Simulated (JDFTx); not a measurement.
## MgSe under changes of volume

One of the cells (26.170 Å³/atom); the others are scaled copies at fixed shape and fractional positions:

```
CELL_PARAMETERS angstrom
0.00000 2.96893 2.96893
2.96893 0.00000 2.96893
2.96893 2.96893 0.00000
ATOMIC_POSITIONS crystal
Se 0.75000 0.75000 0.75000
Mg 0.00000 0.00000 0.00000
```

The cell comes from a database or a generator and needn't be the stable form of this composition.

* Program: JDFTx 1.7.0 (patched build)
* Functional: PBE
* Potentials or basis: PseudoDojo-SR-PBE-0.5-standard
* Cutoff: 1170 eV
* Density cutoff: 9361 eV
* k mesh: 8 × 8 × 8
* Occupations: fermi-dirac, width 0.05 eV
* Spin: no spin polarisation

```tsv
volume (Å³/atom)	energy over the lowest point (meV/atom)	pressure (GPa)	gap on the mesh (eV)
24.600	33.71	5.0	2.93
25.123	19.62	3.7	2.83
25.646	9.57	2.5	2.74
26.170	3.17	1.4	2.65
26.693	0.09	0.5	2.57
27.216	0.00	-0.4	2.49
27.740	?	?	?
```

What does the run at 27.740 Å³/atom give?

Energy over the lowest point 2.64 meV/atom; pressure -1.2 GPa; gap on the mesh 2.41 eV.

Worked out: A Birch-Murnaghan fit of order 3 (a polynomial in V^(-2/3)) to the other rows has its minimum at 26.97 Å³/atom with B0 = V·E''(V) = 45 GPa and B' = 4.1. It gives 2.63 meV/atom at 27.740 Å³/atom, against the run's 2.64, and -dE/dV = -1.2 GPa, against -1.2. A straight line through the other rows of the gap, of slope -4.34 eV per unit of ln V (its deformation potential), extrapolates to 2.40 eV, against the run's 2.41.

Energies are extrapolated to zero smearing.

Spin-orbit coupling on Se is left out.

Time and hardware: 7 timed runs behind this (PBE equation of state; inputs of 2 atoms) took 2.1 min of wall time each, on one thread of Arm Neoverse V1. Launch command: `jdftx -c 1 -i MgSe.in -o MgSe.out`. The hosts were shared with other jobs.
